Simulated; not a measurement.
## ZnS under changes of volume

One of the cells (19.727 Å³/atom); the others are scaled copies at fixed shape and fractional positions:

```
Zn S
1.0
     0.00000    2.70200    2.70200
     2.70200    0.00000    2.70200
     2.70200    2.70200    0.00000
Zn S
1 1
Direct
  0.75000 0.75000 0.75000
  0.00000 0.00000 0.00000
```

* Program: an electronic-structure code
* Functional: r2SCAN
* Potentials or basis: all-electron LAPW, scalar-relativistic
* Cutoff: 280 eV (chosen from the basis error)
* Basis error allowed: 0.001 eV/atom
* k mesh: 9 × 9 × 9
* Occupations: fermi-dirac, width 0.05 eV
* Spin: no spin polarisation

```csv
volume (Å³/atom),energy over the lowest point (meV/atom),pressure (GPa),gap on the mesh (eV)
18.543,?,?,?
18.938,5.08,2.8,2.86
19.332,0.46,1.0,2.77
19.727,0.00,-0.6,2.67
20.121,3.28,-2.0,2.58
20.516,9.93,-3.3,2.50
20.910,19.60,-4.5,2.41
```

Problem. What does the run at 18.543 Å³/atom give?

Solution. Energy over the lowest point 14.38 meV/atom; pressure 4.8 GPa; gap on the mesh 2.96 eV.

Worked out: A Birch-Murnaghan fit of order 3 (a polynomial in V^(-2/3)) to the other rows has its minimum at 19.57 Å³/atom with B0 = V·E''(V) = 79 GPa and B' = 4.3. It gives 14.35 meV/atom at 18.543 Å³/atom, against the run's 14.38, and -dE/dV = 4.8 GPa, against 4.8. A straight line through the other rows of the gap, of slope -4.54 eV per unit of ln V (its deformation potential), extrapolates to 2.96 eV, against the run's 2.96.

Energies are extrapolated to zero smearing.

Cost: 7 timed runs behind this (r2SCAN single point; inputs of 2 atoms) needed 28 to 37 s of wall time each (median 31 s), on one thread of Intel Xeon at 2.5 GHz (Skylake/Cascade Lake). Launch command: `dft run input.yaml --threads 1 --pin off --max-ram 3072MiB --backend cpu --events-out ev --progress --plain --runs-dir out`. The hosts were shared with other jobs. The program was a development build.
